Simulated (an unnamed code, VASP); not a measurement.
One calculation of InAs, two programs

```xyz
4
Lattice="4.3114 0.0000 0.0000 -2.1557 3.7338 0.0000 0.0000 0.0000 7.0888" Properties=species:S:1:pos:R:3 pbc="T T T"
In    2.1557    1.2446    3.5486
In    0.0000    2.4892    0.0042
As    2.1557    1.2446    6.2021
As    0.0000    2.4892    2.6577
```

Alike in both runs: task single point; functional PBE; k mesh 12 × 12 × 6; occupations gaussian, width 0.1 eV; no spin polarisation.

|  | VASP | unnamed code |
| --- | --- | --- |
| version | VASP 6.6.1 | unnamed code |
| potentials or method | VASP PAW PBE potentials, release 64 (In_d, As) | scalar-relativistic, plane waves, PAW |
| plane-wave cutoff (eV) | 520 | 420 |
| valence electrons in the cell | 36 | 56 |

```tsv
	VASP	unnamed code	unnamed code less VASP
gap on the k mesh at the Fermi level (eV)	none	none	-
pressure (GPa)	2.0	1.9	-0.05
```

A gap of «none» marks a metal or a gap that the smearing closes. The two sets of potentials don't hold the same shells in valence.

How long it took:

|  | VASP | unnamed code |
| --- | --- | --- |
| wall time | not given | 18 s |
| run on | 1 core | 1 thread |
| processor | Intel Xeon 6975P-C (Granite Rapids) | Intel Xeon Platinum 8488C (Sapphire Rapids) |
| launch command | `mpirun -np 1 vasp_std > vasp.out` | `dft run input.yaml --threads 1 --pin off --max-ram 2560MiB --backend cpu --events-out ev --progress --plain --runs-dir out` |

Each time is that of a single run on a shared host, so it is rough. A run may also have computed things that aren't shown. The unnamed code was a development build.
